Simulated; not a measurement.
Equilibrium volume of ZnS by functional

```
Zn S
1.0
     0.00000    2.70465    2.70465
     2.70465    0.00000    2.70465
     2.70465    2.70465    0.00000
Zn S
1 1
Direct
  0.00000 0.00000 0.00000
  0.75000 0.75000 0.75000
```

The cell is COD entry 9000107, as deposited and not checked against the literature; nothing was relaxed.

All-electron LAPW, scalar-relativistic.

Numerical set-up: a Γ-centred 8×8×8 k mesh, Fermi–Dirac smearing of 0.01 eV, basis error target 0.25 meV/atom, no spin polarisation.

With PBE, a Birch–Murnaghan fit over five volumes gives V0 = 20.17 Å³/atom, B0 = 69.4 GPa and B0′ = 4.43. At the listed cell (19.78 Å³/atom) the functionals give these pressures:

```json
{"functional": "PBE", "P (GPa)": "1.39"}
{"functional": "LDA", "P (GPa)": "-4.73"}
{"functional": "PBEsol", "P (GPa)": "-2.17"}
{"functional": "r²SCAN", "P (GPa)": "-0.82"}
```

(1) Taking the stiffness at this cell, B = B0 + B0′P = 75.5 GPa, to hold for all functionals, estimate each one's zero-pressure volume for this shape.

(2) A second LDA run at V/V(cell) = 1.04 gives -7.04 GPa. Use both LDA points to improve its estimate.

(3) A second PBEsol run at V/V(cell) = 1.04 gives -4.64 GPa. Use both PBEsol points to improve its estimate.

(4) A second r²SCAN run at V/V(cell) = 0.96 gives 2.53 GPa. Use both r²SCAN points to improve its estimate.

Results:

(1) Murnaghan's form from the cell, V0 = V (1 − B0′P/B)^(−1/B0′), gives LDA 18.72, PBEsol 19.26, r²SCAN 19.58 Å³/atom, against 20.17 for PBE; in length, LDA -2.5 %, PBEsol -1.5 %, r²SCAN -1.0 % from PBE. Each functional's own stiffness differs, by 20 to 30 % at times, and the shifts of volume are uncertain by as much.

(2) The mean modulus over that step is −ΔP/Δln V = 59 GPa. A Murnaghan curve with the same B0′ through both points has B0 = 85 GPa and V0 = 18.56 Å³/atom, which replaces the first estimate of 18.72.

(3) The mean modulus over that step is −ΔP/Δln V = 63 GPa. A Murnaghan curve with the same B0′ through both points has B0 = 78 GPa and V0 = 19.21 Å³/atom, which replaces the first estimate of 19.26.

(4) The mean modulus over that step is −ΔP/Δln V = 82 GPa. A Murnaghan curve with the same B0′ through both points has B0 = 79 GPa and V0 = 19.57 Å³/atom, which confirms the first estimate of 19.58.

Timing: 19 timed runs behind this (inputs of 2 atoms) took 7.5 to 25 s of wall time each (median 15 s), on one thread of Arm Neoverse V1 or Arm Neoverse V2 (where recorded). Launch command of the longest: `dft run input.yaml --threads 1 --pin off --max-ram 2048MiB --backend cpu --events-out ev --progress --plain --runs-dir out`. Some hosts were shared with other jobs. The program was a development build.
